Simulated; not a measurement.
## Cu2O with fluorine replacing O: a run for the field gradients

```yaml
crystal:
  lattice:
    - [8.52, 0.0, 0.0]
    - [0.0, 8.52, 0.0]
    - [0.0, 0.0, 8.52]
  atoms:
    - { symbol: Cu, position: [0.125, 0.125, 0.125] }
    - { symbol: Cu, position: [0.125, 0.125, 0.625] }
    - { symbol: Cu, position: [0.125, 0.625, 0.125] }
    - { symbol: Cu, position: [0.125, 0.625, 0.625] }
    - { symbol: Cu, position: [0.625, 0.125, 0.125] }
    - { symbol: Cu, position: [0.625, 0.125, 0.625] }
    - { symbol: Cu, position: [0.625, 0.625, 0.125] }
    - { symbol: Cu, position: [0.625, 0.625, 0.625] }
    - { symbol: Cu, position: [0.125, 0.375, 0.375] }
    - { symbol: Cu, position: [0.125, 0.375, 0.875] }
    - { symbol: Cu, position: [0.125, 0.875, 0.375] }
    - { symbol: Cu, position: [0.125, 0.875, 0.875] }
    - { symbol: Cu, position: [0.625, 0.375, 0.375] }
    - { symbol: Cu, position: [0.625, 0.375, 0.875] }
    - { symbol: Cu, position: [0.625, 0.875, 0.375] }
    - { symbol: Cu, position: [0.625, 0.875, 0.875] }
    - { symbol: Cu, position: [0.375, 0.375, 0.125] }
    - { symbol: Cu, position: [0.375, 0.375, 0.625] }
    - { symbol: Cu, position: [0.375, 0.875, 0.125] }
    - { symbol: Cu, position: [0.375, 0.875, 0.625] }
    - { symbol: Cu, position: [0.875, 0.375, 0.125] }
    - { symbol: Cu, position: [0.875, 0.375, 0.625] }
    - { symbol: Cu, position: [0.875, 0.875, 0.125] }
    - { symbol: Cu, position: [0.875, 0.875, 0.625] }
    - { symbol: Cu, position: [0.375, 0.125, 0.375] }
    - { symbol: Cu, position: [0.375, 0.125, 0.875] }
    - { symbol: Cu, position: [0.375, 0.625, 0.375] }
    - { symbol: Cu, position: [0.375, 0.625, 0.875] }
    - { symbol: Cu, position: [0.875, 0.125, 0.375] }
    - { symbol: Cu, position: [0.875, 0.125, 0.875] }
    - { symbol: Cu, position: [0.875, 0.625, 0.375] }
    - { symbol: Cu, position: [0.875, 0.625, 0.875] }
    - { symbol: F, position: [0.0, 0.0, 0.0] }
    - { symbol: O, position: [0.0, 0.0, 0.5] }
    - { symbol: O, position: [0.0, 0.5, 0.0] }
    - { symbol: O, position: [0.0, 0.5, 0.5] }
    - { symbol: O, position: [0.5, 0.0, 0.0] }
    - { symbol: O, position: [0.5, 0.0, 0.5] }
    - { symbol: O, position: [0.5, 0.5, 0.0] }
    - { symbol: O, position: [0.5, 0.5, 0.5] }
    - { symbol: O, position: [0.25, 0.25, 0.25] }
    - { symbol: O, position: [0.25, 0.25, 0.75] }
    - { symbol: O, position: [0.25, 0.75, 0.25] }
    - { symbol: O, position: [0.25, 0.75, 0.75] }
    - { symbol: O, position: [0.75, 0.25, 0.25] }
    - { symbol: O, position: [0.75, 0.25, 0.75] }
    - { symbol: O, position: [0.75, 0.75, 0.25] }
    - { symbol: O, position: [0.75, 0.75, 0.75] }
total_charge: 1
kpoints:
  mp_grid: { grid: [2, 2, 2] }
scf:
  max_iter: 80
hamiltonian:
  xc: pbe
  pseudopotentials: { kind: paw }
output:
  forces: true
  stress: true
  populations: true
  efg:
    quadrupole_moments_barn: { Cu: -0.22, O: -0.02558 }
    contact_densities: true
```

```sh
dft run input.yaml --threads 4 --pin off --max-ram 8192MiB --backend cpu --events-out ev --progress --plain --runs-dir out
```

Q: Does this calculation finish, and if not, why?

A: The program refused the input. The input holds no occupation method. The program says:

```
Error: YAML parse error: `scf.occupations.method` is required: fixed only where the cell keeps a band gap throughout the run, explicit beside scf.occupations.values (under evaluate: without them), else a smearing such as fermi_dirac (scf.occupations.width is optional; its entry in the input reference gives the default)
```

Against a sound input the change was `scf.occupations`: {method: fermi_dirac, width: 0.01} → not typed; `scf.max_iter`: not typed → 80.

With the sound settings the run converges and gives V_zz (10²¹ V/m²) Cu1 -2.74 (η 0.00), Cu2 -4.98 (η 0.35), Cu4 -5.31 (η 0.01), Cu8 -5.26 (η 0.00), O34 0.76 (η 0.00), O36 -0.061 (η 0.00), among others; a site carries the number of its first atom in the input. The defect repeats with the cell of 48 atoms, so it feels its images: sites between two images don't show the values beside a lone defect, and zeros or small values of η there can come from the images' arrangement. Cu carries a gradient in the pure host already, so the values there aren't the defect's effect alone. A uniform background compensates the cell's charge. Semilocal functionals underestimate gradients at Cu(I) with two or three neighbours, in Cu₂O by a fifth to nearly a half. With a gap of 0.3 eV on this mesh, small gradients can still move by 0.1 × 10²¹ V/m² or more as the k-mesh gets denser. The neighbours have not yet relaxed around the defect (largest force 1.6 eV/Å), so a real crystal will differ.
